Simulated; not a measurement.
Calculated 75As NMR of the central transition for Na3Ca3AlAs4

Cell: a computed structure from the Materials Project (it need not be an observed phase), atoms as given.

Space group P6_3mc (No. 186); a = 9.4751, c = 7.2328 Å, γ = 120.00°.

| site | Wyckoff | site symmetry | x | y | z |
| --- | --- | --- | --- | --- | --- |
| Na | 6c | .m. | 0.8626 | 0.7252 | 0.6729 |
| Ca | 6c | .m. | 0.9494 | 0.4747 | 0.0005 |
| Al | 2b | 3m. | 0.6667 | 0.3333 | 0.3782 |
| As15 | 6c | .m. | 0.8098 | 0.6196 | 0.2713 |
| As21 | 2b | 3m. | 0.6667 | 0.3333 | 0.7285 |

One atom of each set is listed.

The numbers come from a DFT calculation (PBE, plane waves and PAW, scalar-relativistic, 420 eV cutoff, Γ-centred 4×4×4 k-points, Fermi–Dirac smearing 0.02 eV).

75As has I = 3/2 and Q = 311.0 mb (Pyykkö 2018); at 28.2 T its Larmor frequency is ν₀ = 206.3 MHz. Only the quadrupole interaction is simulated: positions count from each site's isotropic chemical shift, and shift anisotropy, dipolar and J coupling are left out.

Question: Simulate the second-order pattern (static powder, Gaussian broadening 6 kHz) of site As21 (1 Al at 2.53 Å; also 3 Ca at 3.04 Å, 3 Na at 3.24 Å).

Answer: The calculation gives C_Q = 14.0 MHz and η = 0.00, so ν_Q = 7.00 MHz and the centre of gravity lies at -115 ppm (-23.7 kHz).

offset (kHz), height and a bar:
```
    -87.2          0 
    -83.6         13 ####
    -80.0         69 #####################
    -76.4        100 ##############################
    -72.8         74 ######################
    -69.3         56 #################
    -65.7         47 ##############
    -62.1         42 #############
    -58.5         39 ############
    -54.9         36 ###########
    -51.3         34 ##########
    -47.8         33 ##########
    -44.2         32 #########
    -40.6         30 #########
    -37.0         29 #########
    -33.4         29 #########
    -29.8         29 ########
    -26.3         28 ########
    -22.7         27 ########
    -19.1         27 ########
    -15.5         27 ########
    -11.9         27 ########
     -8.3         27 ########
     -4.8         27 ########
     -1.2         25 #######
      2.4         22 #######
      6.0         22 ######
      9.6         22 #######
     13.2         23 #######
     16.7         24 #######
     20.3         26 ########
     23.9         27 ########
     27.5         30 #########
     31.1         34 ##########
     34.7         39 ############
     38.2         52 ################
     41.8         71 #####################
     45.4         49 ###############
     49.0          9 ###
     52.6          0
```

An axis of threefold or higher order runs through As21, so V_zz lies along it and η is zero.

The run took 2.6 min of wall time (2.6 min of CPU time) and 1.2 GiB at its peak, on 1 thread of Arm Neoverse V1 (aarch64; 8 cores open to the job, memory cap 2.5 GiB, no GPU), a shared host with a load of 0.5 a core.
